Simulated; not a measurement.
**Relaxation of YSi$_{2}$**

Method: DFT PBEsol, scalar-relativistic, plane waves, PAW. (420 eV cutoff, 12×12×14 k-mesh, Gaussian smearing of 0.10 eV, no spin polarisation)

What was changed: biaxial strain in the a-b plane, c and atoms relaxed: +3.0 %.

Command:

```bash
dft run input.yaml --threads 1 --pin off --max-ram 2560MiB --backend cpu --events-out ev --progress --plain --runs-dir out
```

Input:

```yaml
crystal:
  lattice:
    - [4.1843703416, 0.0, 0.0]
    - [-2.0921851708, 3.6237710147, 0.0]
    - [0.0, 0.0, 3.8321371849]
  atoms:
    - { symbol: "Y", position: [0.0, 0.0, 0.0] }
    - { symbol: Si, position: [0.3333333333, 0.6666666667, 0.5] }
    - { symbol: Si, position: [0.6666666667, 0.3333333333, 0.5] }
basis:
  ecutwfc: 420
kpoints:
  mp_grid: { grid: [12, 12, 14] }
hamiltonian:
  xc: pbesol
scf:
  occupations: { method: gaussian, width: 0.1 }
output:
  forces: true
  stress: true
  eigenvalues: true
relax:
  adjacent_minimum: "off"
  f_tol: 0.008
  max_steps: 40
  cell: { stress_tol: 0.015, fix: [a, b, gamma] }
```

F is the free energy. Steps run on the plane waves of an earlier cell, but the last one, and at times one on the way, on a freshly chosen basis, so a repeated geometry can differ a little in energy. The held parts of the cell keep their stress, so P needn't end at zero.

Steps:

```csv
step,F − F(1) (eV),largest force component (eV/Å),V (Å³/atom),P (GPa)
1,0.0000,0.000,19.369,-3.84
2,-0.0013,0.000,19.106,-2.89
3,-0.0018,0.000,19.202,-3.24
4,-0.0018,0.000,19.197,-3.23
5,-0.0017,0.000,19.197,-3.23
```

Relaxed structure:

```xyz
3
Lattice="4.1844 0.0000 0.0000 -2.0922 3.6238 0.0000 0.0000 0.0000 3.7980" Properties=species:S:1:pos:R:3 pbc="T T T"
Y     0.0000    0.0000    0.0000
Si    0.0000    2.4158    1.8990
Si    2.0922    1.2079    1.8990
```

It takes space group P6/mmm (No. 191, hexagonal). Conventional cell: a = 4.184 Å, b = 4.184 Å, c = 3.798 Å, α = 90.00°, β = 90.00°, γ = 120.00°. Around Y (site symmetry 6/mmm) lie 12 Si at 3.07 Å. Si (site symmetry -6m2) has 3 Si at 2.42 Å as nearest neighbours.

The run converged. Time: 29 s on 1 thread of Arm Neoverse V2, with other jobs on the host, peak memory 0.41 GiB.